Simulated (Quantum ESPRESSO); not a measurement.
# TaP (P1) in Quantum ESPRESSO: convergence with k mesh

Aim: find how far k mesh must go before the results for TaP settle, at PBE. This setting moves, with any that are tied to it; all else stays.

Program: Quantum ESPRESSO 7.5. These are calculated values, not measurements. Logs are shortened: lines on timing, memory, paths and dates and some standing lists are left out, and cuts for length are marked.

**1. The cell of the first run**

The typed cell holds 4 atoms: a = 6.167 Å, b = 6.167 Å, c = 6.167 Å, α = 148.72°, β = 148.72°, γ = 44.83°.

The cell is a database's computed one.

The cell isn't the ideal one: atoms moved at random, drawn with an rms of 0.05 Å.

**2. With k mesh 1 × 1 × 1**

pw.in

```
&CONTROL
  calculation = 'scf'
  prefix = 'pwscf'
  outdir = './tmp'
  pseudo_dir = './pseudo'
  tprnfor = .true.
  tstress = .true.
  disk_io = 'nowf'
/
&SYSTEM
  ibrav = 0
  nat = 4
  ntyp = 2
  ecutwfc = 55
  ecutrho = 440
  nbnd = 26
  occupations = 'smearing'
  smearing = 'fd'
  degauss = 0.00999582
/
&ELECTRONS
  conv_thr = 8d-10
  electron_maxstep = 120
  mixing_beta = 0.5
/
ATOMIC_SPECIES
Ta   180.9479 Ta_pbe_v1.uspp.F.UPF
P     30.9738 P.pbe-n-rrkjus_psl.1.0.0.UPF
CELL_PARAMETERS angstrom
  -1.6624996000    1.6624996000    5.7006965200
   1.6624996000   -1.6624996000    5.7006965200
   1.6624996000    1.6624996000   -5.7006965200
ATOMIC_POSITIONS crystal
Ta     0.7402980000    0.7619450000    0.0013330000
Ta     0.4991770000    1.0035280000    0.4993320000
P      0.1601100000    0.1675280000   -0.0022820000
P      0.9033160000    0.4075940000    0.4811620000
K_POINTS automatic
1 1 1 0 0 0
```

Potentials or basis: SSSP 1.3 efficiency PBE.

The run is started by

```
OMP_NUM_THREADS=1 pw.x -in pw.in > pw.out
```

It took 31 s on 1 thread of Arm Neoverse V1, shared host; peak memory 0.46 GiB.

Results:

- Free energy: -4241.2048 eV
- Pressure: 6.9 GPa
- Largest force: 2.579 eV/Å
- Band gap on the k mesh: 2.93 eV, direct

**3. With k mesh 2 × 2 × 2**

pw.in, as its differences from that of step 2:

```diff
@@ -38,2 +38,2 @@
 K_POINTS automatic
-1 1 1 0 0 0
+2 2 2 0 0 0
```

Potentials or basis: SSSP 1.3 efficiency PBE.

The run is started by

```
OMP_NUM_THREADS=1 pw.x -in pw.in > pw.out
```

It took 55 s on 1 thread of Arm Neoverse V1, shared host; peak memory 0.47 GiB.

Results:

```
Free energy   : -4246.0487 eV
Pressure      : 5.8 GPa
Largest force : 0.657 eV/Å
```

**4. With k mesh 3 × 3 × 3**

pw.in, as its differences from that of step 3:

```diff
@@ -38,2 +38,2 @@
 K_POINTS automatic
-2 2 2 0 0 0
+3 3 3 0 0 0
```

The run is started by

```
OMP_NUM_THREADS=1 pw.x -in pw.in > pw.out
```

Run time: 78 s. Hardware: 1 thread of Arm Neoverse V1, shared host; peak memory 0.48 GiB.

What came out:

| Property | Result |
| --- | --- |
| Free energy | -4246.5711 eV |
| Pressure | 3.4 GPa |
| Largest force | 0.831 eV/Å |

**5. With k mesh 4 × 4 × 4**

pw.in, as its differences from that of step 4:

```diff
@@ -38,2 +38,2 @@
 K_POINTS automatic
-3 3 3 0 0 0
+4 4 4 0 0 0
```

The run is started by

```
OMP_NUM_THREADS=1 pw.x -in pw.in > pw.out
```

Wall time 2.9 min (1 thread of Arm Neoverse V1, shared host); peak memory 0.5 GiB.

Results (log left out):

- Free energy: -4246.6658 eV
- Pressure: 2.8 GPa
- Largest force: 0.814 eV/Å
- Band gap on the k mesh: none (metal or under the smearing width)

**6. With k mesh 5 × 5 × 5**

pw.in, as its differences from that of step 5:

```diff
@@ -38,2 +38,2 @@
 K_POINTS automatic
-4 4 4 0 0 0
+5 5 5 0 0 0
```

Potentials or basis: SSSP 1.3 efficiency PBE.

The run is started by

```
OMP_NUM_THREADS=1 pw.x -in pw.in > pw.out
```

pw.out:

```text
This program is part of the open-source Quantum ESPRESSO suite
     for quantum simulation of materials; please cite
[... 6 lines left out ...]
     --------------------
     sticks:   dense  smooth     PW     G-vecs:    dense   smooth      PW
     Sum        3339    1671    523                66183    23423    4057

     Using Slab Decomposition

     bravais-lattice index     =            0
     lattice parameter (alat)  =      11.6530  a.u.
     unit-cell volume          =     425.3120 (a.u.)^3
     number of atoms/cell      =            4
     number of atomic types    =            2
     number of electrons       =        36.00
     number of Kohn-Sham states=           26
     kinetic-energy cutoff     =      55.0000  Ry
     charge density cutoff     =     440.0000  Ry
     scf convergence threshold =      8.0E-10
     mixing beta               =       0.5000
     number of iterations used =            8  plain     mixing
     Exchange-correlation= PBE
                           (   1   4   3   4   0   0   0)

     celldm(1)=  11.653000  celldm(2)=   0.000000  celldm(3)=   0.000000
     celldm(4)=   0.000000  celldm(5)=   0.000000  celldm(6)=   0.000000

     crystal axes: (cart. coord. in units of alat)
               a(1) = (  -0.269602   0.269602   0.924462 )
               a(2) = (   0.269602  -0.269602   0.924462 )
               a(3) = (   0.269602   0.269602  -0.924462 )

     reciprocal axes: (cart. coord. in units 2 pi/alat)
               b(1) = (  0.000000  1.854588  0.540855 )
               b(2) = (  1.854588  0.000000  0.540855 )
               b(3) = (  1.854588  1.854588  0.000000 )

     PseudoPot. # 1 for Ta read from file:
     Ta_pbe_v1.uspp.F.UPF
     Pseudo is Ultrasoft + core correction, Zval = 13.0
     Generated by new atomic code, or converted to UPF format
     Using radial grid of  921 points,  7 beta functions with:
                l(1) =   0
                l(2) =   0
                l(3) =   1
                l(4) =   1
                l(5) =   2
                l(6) =   2
                l(7) =   3
[... 94 lines left out ...]
        k(   62) = (   1.1127526  -0.3709175   0.0000000), wk =   0.0320000
        k(   63) = (   1.4836701   0.0000000   0.0000000), wk =   0.0320000

     Dense  grid:    66183 G-vectors     FFT dimensions: (  80,  80,  80)

     Smooth grid:    23423 G-vectors     FFT dimensions: (  60,  60,  60)

     Initial potential from superposition of free atoms

     starting charge      35.9975, renormalised to      36.0000

     negative rho (up, down):  1.882E-01 0.000E+00
     Starting wfcs are   34 randomized atomic wfcs

     Self-consistent Calculation

     iteration #  1     ecut=    55.00 Ry     beta= 0.50
     Davidson diagonalization with overlap
     ethr =  1.00E-02,  avg # of iterations =  3.3

     Threshold (ethr) on eigenvalues was too large:
     Diagonalizing with lowered threshold

     Davidson diagonalization with overlap
     ethr =  3.29E-04,  avg # of iterations =  3.2

     negative rho (up, down):  1.934E-01 0.000E+00
[... 85 lines left out ...]
     iteration # 11     ecut=    55.00 Ry     beta= 0.50
     Davidson diagonalization with overlap
     ethr =  3.64E-12,  avg # of iterations =  2.8

     negative rho (up, down):  1.998E-01 0.000E+00

     End of self-consistent calculation

          k = 0.0000 0.0000 0.0000 (  2921 PWs)   bands (ev):

   -52.0818 -52.0653 -18.7504 -18.6055 -18.5979 -18.4551 -18.4461 -18.4190
     2.2892   5.1378   8.8765  12.6284  13.3532  13.4217  13.5541  14.0066
    14.3765  14.3982  17.1150  18.0815  18.4831  18.9633  19.3948  19.4359
    20.4127  20.4891
[... 430 lines left out ...]
   -52.0734 -52.0689 -18.7048 -18.5964 -18.5913 -18.5653 -18.4987 -18.4423
     3.7946   3.9219  10.8572  10.9711  12.1475  12.6581  13.0408  13.9026
    14.0578  15.9821  16.3302  17.5111  18.5602  18.8508  19.2758  19.8323
    20.2761  22.2287

     the Fermi energy is    15.9846 ev

!    total energy              =    -312.12990179 Ry
     estimated scf accuracy    <          5.1E-11 Ry
     smearing contrib. (-TS)   =      -0.00458771 Ry
     internal energy E=F+TS    =    -312.12531408 Ry

     The total energy is F=E-TS. E is the sum of the following terms:
     one-electron contribution =     -38.70457482 Ry
     hartree contribution      =      37.02322021 Ry
     xc contribution           =     -93.58389011 Ry
     ewald contribution        =    -216.86006936 Ry

     convergence has been achieved in  11 iterations

     negative rho (up, down):  1.998E-01 0.000E+00

     Forces acting on atoms (cartesian axes, Ry/au):

     atom    1 type  1   force =    -0.02641587    0.00808523   -0.01291438
     atom    2 type  1   force =    -0.00581697   -0.01423857   -0.02383622
     atom    3 type  2   force =     0.00878380   -0.00443051    0.01795274
     atom    4 type  2   force =     0.02344905    0.01058385    0.01879786

     Total force =     0.056294     Total SCF correction =     0.000011

     Computing stress (Cartesian axis) and pressure

     negative rho (up, down):  1.998E-01 0.000E+00
          total   stress  (Ry/bohr**3)                   (kbar)     P=       24.74
   0.00012341   0.00000381   0.00002946           18.15        0.56        4.33
   0.00000381   0.00013984   0.00001276            0.56       20.57        1.88
   0.00002946   0.00001276   0.00024138            4.33        1.88       35.51

=------------------------------------------------------------------------------=
   JOB DONE.
=------------------------------------------------------------------------------=
```

Run time: 4.6 min. Hardware: 1 thread of Arm Neoverse V1, shared host; peak memory 0.53 GiB.

Results:

```
Free energy   : -4246.7437 eV
Pressure      : 2.5 GPa
Largest force : 0.819 eV/Å
```

**7. With k mesh 6 × 6 × 6**

pw.in, as its differences from that of step 6:

```diff
@@ -38,2 +38,2 @@
 K_POINTS automatic
-5 5 5 0 0 0
+6 6 6 0 0 0
```

The run is started by

```
OMP_NUM_THREADS=1 pw.x -in pw.in > pw.out
```

Run time: 5.5 min. Hardware: 1 thread of Arm Neoverse V1, shared host.

The calculation hadn't finished when its time ran out.

**8. Result**

```csv
k mesh,"energy less the tightest run, at zero smearing (meV/atom)",pressure (GPa),largest force (eV/Å),SCF cycles,CPU time (s),peak memory (GiB)
1 × 1 × 1,1376.95,6.94,2.579,11,31,0.46
2 × 2 × 2,185.00,5.78,0.657,10,55,0.47
3 × 3 × 3,44.65,3.37,0.831,10,77,0.48
4 × 4 × 4,23.78,2.77,0.814,11,170,0.5
5 × 5 × 5,0.00,2.47,0.819,11,280,0.53
6 × 6 × 6,timed out after 330 s,-,-,-,-,-
```

Not settled before the last step: the energy (to 1 meV/atom), the pressure (to 0.1 GPa), the largest force (to 0.005 eV/Å). Meshes of other sizes hit other points, so gaps and Fermi surfaces needn't settle smoothly. The tightest run that finished is the yardstick and may itself not be fully converged.

Caveats: all runs use coarse meshes.
